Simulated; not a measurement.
**LaI₂: pressure against volume, fitted**

```xyz
3
Lattice="-1.9610 1.9610 6.9850 1.9610 -1.9610 6.9850 1.9610 1.9610 -6.9850" Properties=species:S:1:pos:R:3 pbc="T T T"
La    0.0000    0.0000    0.0000
I     0.0000    0.0000    5.0991
I     0.0000    0.0000    8.8710
```

Atoms are numbered in the order listed.

Conventional cell: a = 3.922 Å, b = 3.922 Å, c = 13.970 Å, α = 90.00°, β = 90.00°, γ = 90.00°. Around La (atom 1) lie 8 I at 3.35 Å. Around I (atom 2) lie 4 La at 3.35 Å and 1 I at 3.77 Å.

The cell is COD entry 1529708, as deposited and not checked against the literature; nothing was relaxed.

No spin–orbit coupling, which matters for the heavy atoms here.

These are results of DFT, PBEsol, all-electron LAPW, scalar-relativistic, not measurements.

Numerical set-up: a Γ-centred 9×9×9 k mesh, Fermi–Dirac smearing of 0.02 eV, basis error target 1 meV/atom, no spin polarisation.

The cell is scaled evenly. Fractional coordinates are held (clamped ions).

| V (Å³/atom) | P (GPa) |
| --- | --- |
| 33.666 | 1.43 |
| 34.382 | 0.44 |
| 35.098 | -0.43 |
| 35.456 | -0.83 |
| 35.815 | -1.21 |
| 36.173 | -1.57 |
| 36.531 | -1.90 |
| 37.963 | -3.06 |

Q: Fit a third-order Birch–Murnaghan curve to the pressures.

A: P = (3B0/2)(y^(7/2) − y^(5/2))[1 + (3/4)(B0′ − 4)(y − 1)] with y = (V0/V)^(2/3) fits within 0.01 GPa for V0 = 34.734 Å³/atom, B0 = 42.5 GPa and B0′ = 4.74.

Q: Predict the pressure at the withheld volume, 37.247 Å³/atom.

A: There y = 0.9545, so the fit gives -2.52 GPa; the run gave -2.52 GPa.

Time and hardware: 9 timed runs behind this (inputs of 3 atoms) took 23 to 69 s of wall time each (median 31 s), on one thread of various Arm Neoverse and Intel Xeon processors. Launch command: `dft run input.yaml --threads 1 --pin off --max-ram 4096MiB --backend cpu --events-out ev --progress --plain --runs-dir out`. The hosts were shared with other jobs. The program was a development build.
